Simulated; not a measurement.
Level of theory: DFT PBE, scalar-relativistic, plane waves, PAW, and for the lanthanide a 4f-in-core norm-conserving potential. All cells share a 690 eV cutoff and Γ-centred k meshes spaced about 0.3 Å⁻¹ or finer (0.25 for metals, 2π included). No spin polarisation. Cell and atoms relax within the symmetry of the start, first on a coarse mesh.

One candidate of a structure search for SmAg was a random cell (R-3m), with a guessed size:

```xyz
6
Lattice="3.1247 1.8040 4.2904 -3.1247 1.8040 4.2904 0.0000 -3.6081 4.2904" Properties=species:S:1:pos:R:3 pbc="T T T"
Sm    0.0000    0.0000    8.6615
Sm    0.0000    0.0000    4.2098
Sm    0.0000    0.0000    0.0000
Ag    0.0000   -1.8040    2.1452
Ag    1.5623    0.9020    2.1452
Ag   -1.5623    0.9020    2.1452
```

**Question.** Where does the relaxation end?

**Answer.** It goes from R-3m at 24.2 Å³/atom to R-3m at 25.3 Å³/atom. Conventional cell: a = 6.044 Å, c = 14.416 Å. Around Sm on a site of symmetry 3m lie 9 Ag at 3.39–3.57 Å and 7 Sm at 3.53–3.79 Å; Sm on a site of symmetry -3m has 6 Ag at 2.97 Å and 6 Sm at 3.53 Å; Ag is surrounded by 2 Sm at 2.97 Å, 4 Ag at 3.02 Å and 6 Sm at 3.39–3.57 Å.

```cif
data_structure
_symmetry_space_group_name_H-M 'P 1'
_symmetry_Int_Tables_number 1
_cell_length_a 5.9386
_cell_length_b 5.9386
_cell_length_c 5.9386
_cell_angle_alpha 61.180
_cell_angle_beta 61.180
_cell_angle_gamma 61.180
_cell_volume 152.03
loop_
_atom_site_label
_atom_site_type_symbol
_atom_site_fract_x
_atom_site_fract_y
_atom_site_fract_z
_atom_site_occupancy
Sm1 Sm 0.63144 0.63144 0.63144 1
Sm2 Sm 0.36856 0.36856 0.36856 1
Sm3 Sm 0.00000 0.00000 0.00000 1
Ag1 Ag 0.00000 0.00000 0.50000 1
Ag2 Ag 0.50000 0.00000 0.00000 1
Ag3 Ag 0.00000 0.50000 0.00000 1
```

**Question.** Compare it with the best structure found for SmAg at this level.

**Answer.** It lies 175 meV/atom above the lowest cell, into which a cell as deposited in COD also relaxes. That cell is of the caesium chloride type. Space group Pm-3m (No. 221), cubic, a = 3.702 Å. Sm has 8 Ag at 3.21 Å and 6 Sm at 3.70 Å; Ag has 8 Sm at 3.21 Å and 6 Ag at 3.70 Å. Counting all near atoms (those within 1.25 times the shortest distance at each site; a plus sign parts nearer from farther groups; a slash parts the counts of unlike sites), the guess's end has Sm 6+6/16, Ag 6+6 and the lowest cell has Sm 8+6, Ag 8+6. The lowest cell has 25.4 Å³/atom and no gap on its mesh; the guess's end has none either.

The guess's end is held by its symmetry and can be a saddle point. Forms with larger cells weren't tried and may lie lower. Some types were kept out of the candidates beforehand, so the set may lack a known form.

The lanthanide is trivalent by construction, without f bands, f moments or other valences.

Timing: 5 of the runs behind this (PBE cell relaxation; inputs of 2 to 6 atoms) took 22 s to 2.1 min of wall time each (median 33 s), on one thread of Arm Neoverse V2. Launch command: `dft run input.yaml --threads 1 --pin off --max-ram 2816MiB --backend cpu --events-out ev --progress --plain --runs-dir out`. The hosts were shared, so the times are rough. The program was a development build.
